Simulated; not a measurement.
Below is the output of a Python script on the DFT code, driven from Python that makes a convergence test of the k-point mesh of Ac, space group Fm-3m. Write a script that gives it. Use (first run): r2SCAN, PAW, cutoff 626 eV, 3×3×3 k-points, Fermi-Dirac smearing of 0.1 eV. The script varies spacing (1/A): 1.0, 0.6, 0.4, 0.3.

```
CELL_PARAMETERS angstrom
0.00000 2.65550 2.65550
2.65550 0.00000 2.65550
2.65550 2.65550 0.00000
ATOMIC_POSITIONS crystal
Ac 0.00000 0.00000 0.00000
```

Running `python ac_kconv.py` prints:
```text
spacing (1/A)   F/atom (eV)    iterations      k-points
         1.0  -16042.94856             6             4
         0.6  -16042.46304             6             8
         0.4  -16042.58996             7            16
         0.3  -16042.62908             7            20
1.0: -319.48 meV/atom
0.6: +166.04 meV/atom
0.4: +39.12 meV/atom
```

One script that gives this output:

`ac_kconv.py`:
```python
# -*- coding: utf-8 -*-
'''Convergence of Ac with the k-point mesh.'''

import dft as az
from ase import Atoms

atoms = Atoms(
    ['Ac'],
    scaled_positions=[
        (0.0, 0.0, 0.0),
    ],
    cell=[
        (0.0, 2.6555, 2.6555),
        (2.6555, 0.0, 2.6555),
        (2.6555, 2.6555, 0.0),
    ],
    pbc=True,
)
crystal = az.Crystal.from_ase(atoms)

calculation = (
    crystal.calculation()
    .functional('r2scan')
    .basis(23 * az.Ha)
    .occupations('Fermi-Dirac')
    .scf(max_iterations=75)
)

rows = []
for value in [1.0, 0.6, 0.4, 0.3]:
    rep = calculation.kpoints(spacing=value).run(threads=1).report
    rows.append((value, rep['free_energy_ev'] / len(rep['lattice']['sites']), rep['n_iterations'], rep['n_kpoints']))

print('spacing (1/A)   F/atom (eV)    iterations      k-points')
for row in rows:
    print(f'{str(row[0]):>12s}  {row[1]:12.5f}  {row[2]:12d}  {row[3]:12d}')

# the last row is the reference
for row in rows[:-1]:
    shift = 1000 * (row[1] - rows[-1][1])
    print(f'{row[0]}: {shift:+.2f} meV/atom' + ('  (within 2 meV)' if abs(shift) < 2 else ''))
```

Caveats:
- Spin-orbit coupling, which matters for elements this heavy, is left out.
- Shifts are counted from the finest mesh, which is itself no proven limit.
- Run time: 11 s on 1 thread of Arm Neoverse V2, on a shared host, peak memory 0.53 GiB.

(A comment or docstring line of the script was reworded after the run, the code is as it ran; lines on the test bed's own set-up are left out of the output.)
